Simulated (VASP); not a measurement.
# ScRu under changes of volume

One of the cells (16.759 Å³/atom); the others are scaled copies at fixed shape and fractional positions:

```xyz
2
Lattice="3.2242 0.0000 0.0000 0.0000 3.2242 0.0000 0.0000 0.0000 3.2242" Properties=species:S:1:pos:R:3 pbc="T T T"
Ru    0.0000    0.0000    0.0000
Sc    1.6121    1.6121    1.6121
```

```yaml
Program: VASP 6.6.1
Functional: PBE
Potentials_or_basis: VASP PAW PBE potentials, release 64 (Ru_pv, Sc_sv)
Cutoff: 520 eV
k_mesh: 8 × 8 × 8
Occupations: fermi-dirac, width 0.05 eV
Spin: no spin polarisation
```

```csv
volume (Å³/atom),energy over the lowest point (meV/atom),pressure (GPa)
15.444,37.85,11.7
15.773,?,?
16.102,5.39,4.4
16.759,0.00,-1.5
17.087,5.82,-4.1
17.416,16.59,-6.4
```

Task: What does the run at 15.773 Å³/atom give?

Result: Energy over the lowest point 17.88 meV/atom; pressure 7.8 GPa.

Worked out: A Birch-Murnaghan fit of order 3 (a polynomial in V^(-2/3)) to the other rows has its minimum at 16.57 Å³/atom with B0 = V·E''(V) = 143 GPa and B' = 4.2. It gives 17.87 meV/atom at 15.773 Å³/atom, against the run's 17.88, and -dE/dV = 7.8 GPa, against 7.8.

Energies are extrapolated to zero smearing.

Run times: 6 timed runs behind this (PBE equation of state; inputs of 2 atoms) took 25 to 32 s of wall time each (median 28 s), on one MPI rank of Intel Xeon Platinum 8375C (Ice Lake). Launch command: `mpirun -np 1 vasp_std > vasp.out`. The hosts were shared with other jobs.
